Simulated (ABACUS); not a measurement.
# PbO (Litharge) (P4/nmm) in ABACUS: settings compared

The runs below take PbO (Litharge) through single point, with LDA, PBEsol.

Everything below comes from runs of ABACUS 3.10.1. Logs are shortened: lines on timing, memory, paths and dates and some standing lists are left out, and cuts for length are marked.

### 1 The crystal as given

Symmetry: P4/nmm, No. 129, tetragonal system. Conventional cell: a = 3.990 Å, b = 3.990 Å, c = 5.010 Å, α = 90.00°, β = 90.00°, γ = 90.00°. Pb (site symmetry 4mm) is surrounded by 4 O at 2.33 Å. O (site symmetry -4m2) is surrounded by 4 Pb at 2.33 Å.

### 2 Single point, LDA

Input file run_abacus.py:

```python
"""ABACUS run from a structure file: ASE reads it, the script writes STRU, KPT and INPUT."""
import re
import subprocess
from ase.io import read
from ase.units import Bohr

atoms = read("PbO.cif")
atoms = atoms[(-atoms.numbers).argsort(kind="stable")]  # ABACUS lists atoms element by element
pseudo = {'Pb': 'Pb_ONCV_PBE-1.2.upf', 'O': 'O_ONCV_PBE-1.2.upf'}
orbital = {}
magmoms = None
kmesh = [7, 7, 6]
params = {
    'suffix': 'PbO',
    'calculation': 'scf',
    'basis_type': 'pw',
    'pseudo_dir': './',
    'symmetry': 1,
    'dft_functional': 'pz',
    'ecutwfc': 84,
    'pseudo_rcut': 7,
    'nspin': 1,
    'nbands': 24,
    'ks_solver': 'dav',
    'smearing_method': 'fd',
    'smearing_sigma': 0.00367493,
    'scf_thr': 1e-08,
    'scf_nmax': 100,
    'mixing_type': 'broyden',
    'mixing_beta': 0.7,
    'cal_force': 1,
    'cal_stress': 1,
    'kpar': 4,
}

symbols = atoms.get_chemical_symbols()
elements = list(dict.fromkeys(symbols))
lines = ["ATOMIC_SPECIES"] + [f"{e} {atoms.get_masses()[symbols.index(e)]:.4f} {pseudo[e]}" for e in elements]
if orbital:
    lines += ["", "NUMERICAL_ORBITAL"] + [orbital[e] for e in elements]
lines += ["", "LATTICE_CONSTANT", f"{1 / Bohr:.10f}", "", "LATTICE_VECTORS"]
lines += [" ".join(f"{x:.10f}" for x in v) for v in atoms.cell]
lines += ["", "ATOMIC_POSITIONS", "Direct"]
for e in elements:
    lines += ["", e, "0.0", str(symbols.count(e))]
    for i, p in enumerate(atoms.get_scaled_positions(wrap=False)):
        if symbols[i] == e:
            mag = "" if magmoms is None else " mag " + " ".join(str(x) for x in (magmoms[i] if isinstance(magmoms[i], list) else [magmoms[i]]))
            lines.append(" ".join(f"{x:.10f}" for x in p) + " 1 1 1" + mag)
open("STRU", "w").write("\n".join(lines) + "\n")
open("KPT", "w").write("K_POINTS\n0\nGamma\n%d %d %d 0 0 0\n" % tuple(kmesh))
open("INPUT", "w").write("INPUT_PARAMETERS\n" + "".join(f"{k:<20s}{v}\n" for k, v in params.items()))

done = subprocess.run(['mpirun', '-np', '4', 'abacus'])
if done.returncode:
    raise SystemExit(done.returncode)
log = open("OUT.PbO/running_scf.log").read()
print("final energy (eV):", re.findall(r"FINAL_ETOT_IS (\S+)", log))
```

Input file PbO.cif:

```cif
data_PbO
_cell_length_a 3.99000000
_cell_length_b 3.99000000
_cell_length_c 5.01000000
_cell_angle_alpha 90.00000000
_cell_angle_beta 90.00000000
_cell_angle_gamma 90.00000000
_space_group_name_H-M_alt 'P1'
_space_group_name_Hall 'P 1'
_space_group_IT_number 1
loop_
_space_group_symop_operation_xyz
'x,y,z'
loop_
_atom_site_label
_atom_site_type_symbol
_atom_site_symmetry_multiplicity
_atom_site_Wyckoff_symbol
_atom_site_fract_x
_atom_site_fract_y
_atom_site_fract_z
_atom_site_occupancy
Pb1 Pb 1 a 0.5000000000 0.0000000000 0.7600000000 1
Pb2 Pb 1 a 0.0000000000 0.5000000000 0.2400000000 1
O1 O 1 a 0.5000000000 0.5000000000 0.0000000000 1
O2 O 1 a 0.0000000000 0.0000000000 0.0000000000 1
```

Potentials or basis: SG15 ONCV 1.2 PBE, plane waves.

Command:

```console
$ OMP_NUM_THREADS=1 python run_abacus.py > log
```

running log:

```text
ABACUS v3.10.1

               Atomic-orbital Based Ab-initio Computation at UStc

 ------------------------------------------------------------------------------------

 READING GENERAL INFORMATION
                           global_out_dir = OUT.PbO/
                           global_in_card = INPUT
                               pseudo_dir = ./
                              orbital_dir =
                                    DSIZE = 4
                                    GSIZE = 1

 READING UNITCELL INFORMATION
                                    ntype = 2
                  lattice constant (Bohr) = 1.88973
              lattice constant (Angstrom) = 1

 READING ATOM TYPE 1
                               atom label = Pb
                      L=0, number of zeta = 1
                      L=1, number of zeta = 1
                      L=2, number of zeta = 1
             number of atom for this type = 2

 READING ATOM TYPE 2
                               atom label = O
                      L=0, number of zeta = 1
                      L=1, number of zeta = 1
                      L=2, number of zeta = 1
             number of atom for this type = 2

                        TOTAL ATOM NUMBER = 4
DIRECT COORDINATES
    atom                   x                   y                   z     mag                  vx                  vy                  vz
taud_Pb1            0.5000000000        0.0000000000        0.7600000000  0.0000        0.0000000000        0.0000000000        0.0000000000
taud_Pb2            0.0000000000        0.5000000000        0.2400000000  0.0000        0.0000000000        0.0000000000        0.0000000000
taud_O1            0.5000000000        0.5000000000        0.0000000000  0.0000        0.0000000000        0.0000000000        0.0000000000
taud_O2            0.0000000000        0.0000000000        0.0000000000  0.0000        0.0000000000        0.0000000000        0.0000000000

                          Volume (Bohr^3) = 538.245
                             Volume (A^3) = 79.7596

 Lattice vectors: (Cartesian coordinate: in unit of a_0)
                +3.99                  +0                  +0
                   +0               +3.99                  +0
                   +0                  +0               +5.01
 Reciprocal vectors: (Cartesian coordinate: in unit of 2 pi/a_0)
            +0.250627                  -0                  +0
                   -0           +0.250627                  -0
                   +0                  -0           +0.199601
 The esolver type has been set to : ksdft_pw

                PAO radial cut off (Bohr) = 7

 Read in pseudopotential file is Pb_ONCV_PBE-1.2.upf
                     pseudopotential type = NC
          exchange-correlation functional = PBE
                 nonlocal core correction = 0
                        valence electrons = 14
                                     lmax = 3
                           number of zeta = 0
                     number of projectors = 8
                           L of projector = 0
                           L of projector = 0
                           L of projector = 1
                           L of projector = 1
                           L of projector = 2
                           L of projector = 2
                           L of projector = 3
                           L of projector = 3
 XC functional updated to : pz
          exchange-correlation functional = PZ
                PAO radial cut off (Bohr) = 7

 Read in pseudopotential file is O_ONCV_PBE-1.2.upf
                     pseudopotential type = NC
          exchange-correlation functional = PBE
                 nonlocal core correction = 0
                        valence electrons = 6
                                     lmax = 1
                           number of zeta = 0
                     number of projectors = 4
                           L of projector = 0
                           L of projector = 0
                           L of projector = 1
                           L of projector = 1
 XC functional updated to : pz
          exchange-correlation functional = PZ
     initial pseudo atomic orbital number = 0

 SETUP THE ELECTRONS NUMBER
            electron number of element Pb = 14
      total electron number of element Pb = 28
             electron number of element O = 6
       total electron number of element O = 12
            AUTOSET number of electrons:  = 40
                           occupied bands = 20
                                   NBANDS = 24
                                   NLOCAL = 36

%%%%%%%%%%%%%%%%%%%%%%%%%%%%%%%%%%%%%%%%%%%%%%%%%%%%%%%%%%%%%%%%%%%%%%%%%%%%%%%%%%%%%%%%%%%%%%%%%%%%%%%%%%
 Warning: the number of valence electrons in pseudopotential > 4 for Pb: [Xe] 4f14 5d10 6s2 6p2
 Pseudopotentials with additional electrons can yield (more) accurate outcomes, but may be less efficient.
[... 53 lines left out ...]
                                C/A RATIO = 1.25564
Original cell was already a primitive cell.
                        ROTATION MATRICES = 16
              PURE POINT GROUP OPERATIONS = 8
                   SPACE GROUP OPERATIONS = 16
                                       C2 = 3
                                       C3 = 0
                                       C4 = 0
                                       C6 = 0
                                       S1 = 2
                                       S3 = 0
                                       S4 = 2
                                       S6 = 0
                              POINT GROUP = D_2d
               POINT GROUP IN SPACE GROUP = D_4h

 SETUP K-POINTS
                                    nspin = 1
                   Input type of k points = Monkhorst-Pack(Gamma)
                                   nkstot = 294
                       right hand lattice = 1
(for reciprocal lattice: )
                             BRAVAIS TYPE = 5
                     BRAVAIS LATTICE NAME = 05. Tetrogonal P (simple)
                                    ibrav = 5
                       right hand lattice = 1
(for k-lattice: )
                             BRAVAIS TYPE = 5
                     BRAVAIS LATTICE NAME = 05. Tetrogonal P (simple)
                                    ibrav = 5
                       right hand lattice = 1
                        ROTATION MATRICES = 16
                               nkstot_ibz = 40
K-POINTS REDUCTION ACCORDING TO SYMMETRY
     IBZ    DIRECT_X    DIRECT_Y    DIRECT_Z  WEIGHT  ibz2bz
       1  0.00000000  0.00000000  0.00000000  0.0034       0
       2  0.14285714  0.00000000  0.00000000  0.0136       1
       3  0.28571429  0.00000000  0.00000000  0.0136       2
       4  0.42857143  0.00000000  0.00000000  0.0136       3
       5  0.14285714  0.14285714  0.00000000  0.0136       8
       6  0.28571429  0.14285714  0.00000000  0.0272       9
[... 22 lines left out ...]
      29  0.42857143  0.28571429  0.33333333  0.0544     115
      30  0.42857143  0.42857143  0.33333333  0.0272     122
[... 10 further k points ...]

                               nkstot now = 40
[... K-POINTS DIRECT COORDINATES: 40 rows ...]

           k-point number in this process = 10
       minimum distributed K point number = 10
[... stars of the k points ...]

[... K-POINTS CARTESIAN COORDINATES: 10 rows ...]

[... K-POINTS DIRECT COORDINATES: 10 rows ...]

 SETUP PLANE WAVES FOR WAVE FUNCTIONS
     energy cutoff for wavefunc (unit:Ry) = 84
              fft grid for wave functions = [ 45, 45, 60 ]
                    number of plane waves = 8209
                         number of sticks = 421

 PARALLEL PW FOR WAVE FUNCTIONS
     PROC   COLUMNS(POT)             PW
        1            421           8209
 --------------- sum -------------------
        1            421           8209

 SETUP NONLOCAL PSEUDOPOTENTIALS IN PLANE WAVE BASIS
 Pb non-local projectors:
 projector 1 L=0
 projector 2 L=0
 projector 3 L=1
 projector 4 L=1
 projector 5 L=2
 projector 6 L=2
 projector 7 L=3
 projector 8 L=3
 O non-local projectors:
 projector 1 L=0
 projector 2 L=0
 projector 3 L=1
 projector 4 L=1
      TOTAL NUMBER OF NONLOCAL PROJECTORS = 80

 Init Non-Local PseudoPotential table :
 Init Non-Local-Pseudopotential done.

                                     npwx = 7012

 -------------------------------------------
 SELF-CONSISTENT
 -------------------------------------------
                                 init_chg = atomic

 PW ALGORITHM --------------- ION=   1  ELEC=   1--------------------------------

 Density error is 1.06933977162
                          Error Threshold = 0.01
----------------------------------------------------------
     Energy           Rydberg                 eV
----------------------------------------------------------
 E_KohnSham     -288.5194267696      -3925.5081877603
 E_Harris       -283.4193856624      -3856.1185686683
 E_Fermi        0.6676304721         9.0835785791
----------------------------------------------------------
[... 87 lines left out ...]
 Density error is 1.77773208208e-09
                          Error Threshold = 2.06610450581e-10
----------------------------------------------------------
     Energy           Rydberg                 eV
----------------------------------------------------------
 E_KohnSham     -289.0205631287      -3932.3264977190
 E_KS(sigma->0) -289.0205631221      -3932.3264976291
 E_Harris       -289.0207958932      -3932.3296646426
 E_band         -5.0936856210        -69.3031482663
 E_one_elec     -90.1935153792       -1227.1457318078
 E_Hartree      69.5738934345        946.6013827536
 E_xc           -41.2629380917       -561.4110742681
 E_Ewald        -227.1380030791      -3090.3710742169
 E_entropy(-TS) -0.0000000132        -0.0000001799
 E_descf        0.0000000000         0.0000000000
 E_exx          0.0000000000         0.0000000000
 E_Fermi        0.7247813882         9.8611566841
----------------------------------------------------------

 charge density convergence is achieved
 final etot is -3932.3264977 eV
 EFERMI = 9.8611566841 eV

 STATE ENERGY(eV) AND OCCUPATIONS    NSPIN == 1
 1/10 kpoint (Cartesian) = 0.0000 0.0000 0.0000 (6975 pws)
       1       -9.12153     0.00680272
       2       -8.46340     0.00680272
       3       -6.46729     0.00680272
       4       -6.46729     0.00680272
       5       -6.39933     0.00680272
       6       -6.37867     0.00680272
[... 146 lines left out ...]
      23        14.1539    2.81662e-39
      24        14.2478    4.30728e-40

[... levels at 4 further k points ...]

------------------------------------------------------------------------------------------
 TOTAL-FORCE (eV/Angstrom)
------------------------------------------------------------------------------------------
                       Pb1         0.0000000000         0.0000000000         0.4695092871
                       Pb2         0.0000000000         0.0000000000        -0.4695092871
                        O1         0.0000000000         0.0000000000         0.0000000000
                        O2         0.0000000000         0.0000000000         0.0000000000
------------------------------------------------------------------------------------------

----------------------------------------------------------------
 TOTAL-STRESS (KBAR)
----------------------------------------------------------------
       -31.2605179330         0.0000000000        -0.0000000000
         0.0000000000       -31.2605179330         0.0000000000
         0.0000000000         0.0000000000       -30.9481773142
----------------------------------------------------------------
 TOTAL-PRESSURE: -31.156404 KBAR

 --------------------------------------------
 !FINAL_ETOT_IS -3932.3264977190460741 eV
 --------------------------------------------
```

It took 20 s on 4 MPI ranks of Intel Xeon 6975P-C (Granite Rapids), shared host; peak memory 0.64 GiB.

What came out:

- Free energy: -3932.3265 eV
- Pressure: -3.1 GPa
- Largest force: 0.470 eV/Å
- Band gap on the k mesh: 1.27 eV, indirect (least direct gap 2.18 eV)

Forces on the atoms (eV/Å):
```
Pb   0.000  0.000  0.470
Pb   0.000  0.000 -0.470
O    0.000  0.000  0.000
O    0.000  0.000  0.000
```

Levels at points of the mesh, in eV from the valence-band top:
```
           k point  band 17  band 18  band 19  band 20  band 21  band 22  band 23  band 24
(0.00, 0.00, 0.00)    -1.69    -1.62    -1.62     0.00     2.23     5.40     5.44     5.44
(0.00, 0.00, 0.50)    -1.73    -1.65    -1.65    -0.97     1.85     3.78     3.78     4.09
```

Caveat: the potentials were made for another functional, which shifts forces and pressure; spin-orbit coupling is left out, which as a rule narrows the gap of such compounds by several tenths of an eV; an odd mesh through Γ misses points on the zone boundary, where band edges often lie. As with any semilocal functional, this LDA gap is likely too small.

### 3 Single point, PBEsol

Edit run_abacus.py of step 2 so:

```diff
@@ -18,3 +18,3 @@
     'symmetry': 1,
-    'dft_functional': 'pz',
+    'dft_functional': 'pbesol',
     'ecutwfc': 84,
@@ -32,3 +32,5 @@
     'cal_stress': 1,
-    'kpar': 4,
+    'out_chg': 1,
+    'out_pot': 2,
+    'out_elf': 1,
 }
```

PbO.cif is that of step 2.

Potentials or basis: SG15 ONCV 1.2 PBE, plane waves.

Command:

```console
$ OMP_NUM_THREADS=1 python run_abacus.py > log
```

Wall time 22 s (4 MPI ranks of Intel Xeon 6975P-C (Granite Rapids), shared host); peak memory 0.4 GiB.

The run converged. Its results:

* Free energy: -3934.2901 eV
* Pressure: -0.6 GPa
* Largest force: 0.266 eV/Å
* Band gap on the k mesh: 1.31 eV, indirect (least direct gap 2.24 eV)

Forces on the atoms (eV/Å):
```
Pb   0.000  0.000  0.266
Pb   0.000  0.000 -0.266
O    0.000  0.000  0.000
O    0.000  0.000  0.000
```

Stress tensor (GPa, compression positive):
```
-0.41  0.00  0.00
 0.00 -0.41  0.00
 0.00  0.00 -0.99
```

Levels at points of the mesh, in eV from the valence-band top:
| k point | band 18 | band 19 | band 20 | band 21 | band 22 | band 23 |
| --- | --- | --- | --- | --- | --- | --- |
| (0.00, 0.00, 0.00) | -1.59 | -1.59 | 0.00 | 2.30 | 5.48 | 5.48 |
| (0.00, 0.00, 0.50) | -1.62 | -1.62 | -0.96 | 1.91 | 3.85 | 3.85 |

Caveat: the potentials were made for another functional, which shifts forces and pressure; spin-orbit coupling is left out, which as a rule narrows the gap of such compounds by several tenths of an eV; an odd mesh through Γ misses points on the zone boundary, where band edges often lie.

### 4 For comparison

An earlier run on the cell as given: functional PBEsol; potentials or basis PseudoDojo NC SR 0.4.1 PBEsol standard; cutoff 1143 eV; density cutoff 4572 eV; basis plane waves; k mesh 7 × 7 × 6; occupations fermi-dirac, width 0.05 eV; no spin polarisation.

* Pressure: -0.4 GPa
* Largest force: 0.248 eV/Å
* Band gap on the k mesh: 1.35 eV, indirect (least direct gap 2.28 eV)

### 5 Overview

| level | potentials or basis | gap on the mesh (eV) | pressure (GPa) | largest force (eV/Å) |
| --- | --- | --- | --- | --- |
| LDA | SG15 ONCV 1.2 PBE, plane waves | 1.27 | -3.1 | 0.47 |
| PBEsol | SG15 ONCV 1.2 PBE, plane waves | 1.31 | -0.6 | 0.27 |
| PBEsol | PseudoDojo NC SR 0.4.1 PBEsol standard, plane waves | 1.35 | -0.4 | 0.25 |

Alike in all rows: task single point; no spin polarisation; cell as given; k mesh 7 × 7 × 6; cutoff (eV) 1143; smearing fermi-dirac 0.05 eV.

Caveats: spin-orbit coupling is left out, which as a rule narrows the gap of such compounds by several tenths of an eV; an odd mesh through Γ misses points on the zone boundary, where band edges often lie; the potentials were made for another functional, which shifts forces and pressure (some runs).

Absolute energies hang on the potentials; compare differences alone.
